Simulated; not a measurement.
LaTe2 in the UAs2-type structure

**What was measured.** A cell as deposited of tetragonal LaTe2 (space group P4/nmm), temperature not stated, from the Crystallography Open Database (1985), has a, c = 4.556, 9.176 Å and 31.75 Å³/atom.

Level of theory: DFT, PBE, scalar-relativistic, no spin polarisation; plane waves to 420 eV with PAW datasets, 6×6×4 k-mesh, Gaussian smearing of 0.05 eV. The datasets are the program's generated set soft_2.

```cif
data_structure
_symmetry_space_group_name_H-M 'P4/nmm:1'
_symmetry_Int_Tables_number 129
_cell_length_a 4.5759
_cell_length_b 4.5759
_cell_length_c 9.2545
_cell_angle_alpha 90.000
_cell_angle_beta 90.000
_cell_angle_gamma 90.000
_cell_volume 193.78
loop_
_atom_site_label
_atom_site_type_symbol
_atom_site_symmetry_multiplicity
_atom_site_Wyckoff_symbol
_atom_site_fract_x
_atom_site_fract_y
_atom_site_fract_z
_atom_site_occupancy
La1 La 2 c 0.50000 0.00000 0.27351 1
Te1 Te 2 c 0.50000 0.00000 0.63412 1
Te2 Te 2 a 0.00000 0.00000 0.00000 1
```

The start was a prototype's sites filled with these elements; the Crystallography Open Database holds the compound in this structure.

The cell above was scaled in volume, and shape and atoms were relaxed at each volume within its symmetry. Energies are counted from the cell above.

The cell is relaxed to zero pressure at this level.

```tsv
V (Å³/atom)	ΔE (meV/atom)	P (GPa)
30.52	17.3	3.3
31.00	8.9	2.3
31.65	?	?
32.30	0.0	0.0
32.94	2.1	-1.0
33.59	8.0	-1.9
34.56	23.1	-3.1
35.53	44.9	-4.1
```

Problem. Fill in the withheld row.

Solution. ΔE (meV/atom): 2.2, P (GPa): 1.1.

Problem. What do the points give for the equilibrium volume, the bulk modulus and its pressure derivative (third-order Birch–Murnaghan)?

Solution. V0 = 32.29 Å³/atom, B0 = 52 GPa, B0′ = 4.1.

B0·V0 = 52.2 GPa × 32.29 Å³ = 10.51 eV/atom sets the scale: near the minimum ΔE ≈ ½ B0 V0 x², with x = V/V0 − 1, and a pressure of 0.5 GPa squeezes the volume by about 1 %. At the ends of the curve: x = −5.5 % predicts 15.8 meV/atom and the run gives 17.3; x = +10.0 % predicts 52.8 meV/atom and the run gives 44.9. Compression costs more and expansion less than the parabola says, since the crystal stiffens as it shrinks; B0′ measures that.

**Comparison.** The computed cell (4.576, 9.254 Å, 32.30 Å³/atom) differs from the database's by +1.7 % in volume, about +0.6 % in length. PBE usually overestimates volumes by a few per cent.

These numbers lack spin–orbit coupling. The run is a metal.

Wall times with 6 atoms in the input, where recorded: PBE fixed-volume relaxation (7 runs), 5 to 10 s each; PBE single point, 17 s. They ran on 4 threads of Intel Xeon 6975P-C (Granite Rapids). Launch command: `dft run input.yaml --threads 4 --pin off --max-ram 8192MiB --backend cpu --events-out ev --progress --plain --runs-dir out`. This isn't a like-for-like benchmark. The hosts were shared, and the program was a development build.
